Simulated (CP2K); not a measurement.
The system is TiSeS.

```
CELL_PARAMETERS angstrom
3.48827 0.00000 0.00000
-1.74413 3.02093 0.00000
0.00000 0.00000 6.18189
ATOMIC_POSITIONS crystal
Se 0.66667 0.33333 0.24321
Ti 0.33333 0.66667 0.98598
S 0.00000 0.00000 0.77081
```

The cell comes from a database or a generator and needn't be the stable form of this composition.

Program: CP2K 2026.2. Alike in all runs: task band structure; no spin polarisation; cell as given; k mesh 9 × 9 × 5.

Q: Order these runs on this cell by their pressure, lowest first.
A. level PBEsol; potentials or basis POTENTIAL_UZH Se GTH-PBE-q6, Ti GTH-PBE-q12, S GTH-PBE-q6; TZVP-MOLOPT-PBE-GTH basis; smearing fermi-dirac 0.1 eV; EPS_DEFAULT 1.0E-9; NGRIDS 4; points a segment of the path (NPOINTS) 8; bands added on the path 4; CUTOFF of the grids 450 Ry
B. level r2SCAN; potentials or basis POTENTIAL_UZH Se GTH-SCAN-q6, Ti GTH-SCAN-q12, S GTH-SCAN-q6; TZVP-MOLOPT-SCAN-GTH basis; smearing fermi-dirac 0.05 eV; EPS_DEFAULT 1.0E-10; NGRIDS 5; points a segment of the path (NPOINTS) 10; bands added on the path 4; CUTOFF of the grids 675 Ry
C. level LDA; potentials or basis GTH_POTENTIALS Se GTH-PADE-q6, Ti GTH-PADE-q12, S GTH-PADE-q6; TZVP-MOLOPT-PBE-GTH basis; smearing fermi-dirac 0.05 eV; EPS_DEFAULT 1.0E-9; NGRIDS 4; points a segment of the path (NPOINTS) 10; bands added on the path 6; CUTOFF of the grids 450 Ry

A: C (-4.9 GPa), A (-1.8 GPa), B (0.0 GPa).

Caveats: the basis of atomic orbitals isn't converged, which shifts pressures, moduli and gaps; the potentials were made for another functional, which shifts forces and pressure (some runs); this functional lacks dispersion, which binds the layers, so the pressure and a relaxed spacing across them are unreliable (some runs).

Wall time of the runs with 3 atoms in the input: LDA band structure, 27 s; PBEsol band structure, 28 s; r2SCAN band structure, 86 s. They ran on 2 threads of Arm Neoverse V1. Launch command: `OMP_NUM_THREADS=2 cp2k.psmp -i tises_bands.inp -o tises_bands.out`. This isn't a like-for-like benchmark. The hosts were shared, so the times are rough.
